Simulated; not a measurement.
Notes on Sr2AlPd2

```yaml
crystal:
  lattice:
    - [-5.19292, 0.00000, 3.01353]
    - [5.19292, 0.00000, 3.01353]
    - [0.00000, 7.76975, 3.01353]
  atoms:
    - { symbol: Sr, position: [0.30638, 0.64160, 0.09872] }
    - { symbol: Sr, position: [0.74032, 0.40510, 0.90128] }
    - { symbol: Sr, position: [0.39160, 0.55638, 0.59872] }
    - { symbol: Sr, position: [0.15510, 0.99032, 0.40128] }
    - { symbol: Pd, position: [0.74642, 0.06900, 0.24458] }
    - { symbol: Pd, position: [0.31358, 0.99100, 0.75542] }
    - { symbol: Pd, position: [0.81900, 0.99642, 0.74458] }
    - { symbol: Pd, position: [0.74100, 0.56358, 0.25542] }
    - { symbol: Al, position: [0.00000, 0.00000, 0.00000] }
    - { symbol: Al, position: [0.75000, 0.25000, 0.50000] }
```

Level: PBE, no spin polarisation; 420 eV; 6×6×6 Γ-centred mesh; fermi-dirac occupations (width 0.1 eV); the program, fixed geometry.

Q: Where is the largest force?

A: The largest is on Al10 (and as large on other atoms): 0.05 eV/Å, components (0.00, 0.00, 0.05). It makes 86° with the line to a nearest neighbour, Pd7 at 2.54 Å.

Q: Give the Bader charges.

A: Bader charges in e: Sr +1.22, Al +0.77, Pd -1.60. In the mean Sr gives up most and Pd takes most.

Q: What is the formation energy?

A: -0.67 eV an atom against the elements' usual phases (free molecules for gases, crystals otherwise, with no correction for O₂ or N₂), so it is bound against them; other compounds may still compete. Relaxing would lower it.

Q: What happens at the Fermi level?

A: It is a metal, with about 5.5 states/eV a cell as the mean within 0.25 eV of the Fermi level.

Q: Is the cell too large or too small?

A: The pressure is 1.9 GPa (compression positive), so with the atoms held at these fractions the cell would first expand.

Origin: a database entry at a rescaled volume.

Cost: the run behind this (10 atoms in its input) needed 4 min on one thread (processor not recorded). The program was a development build.
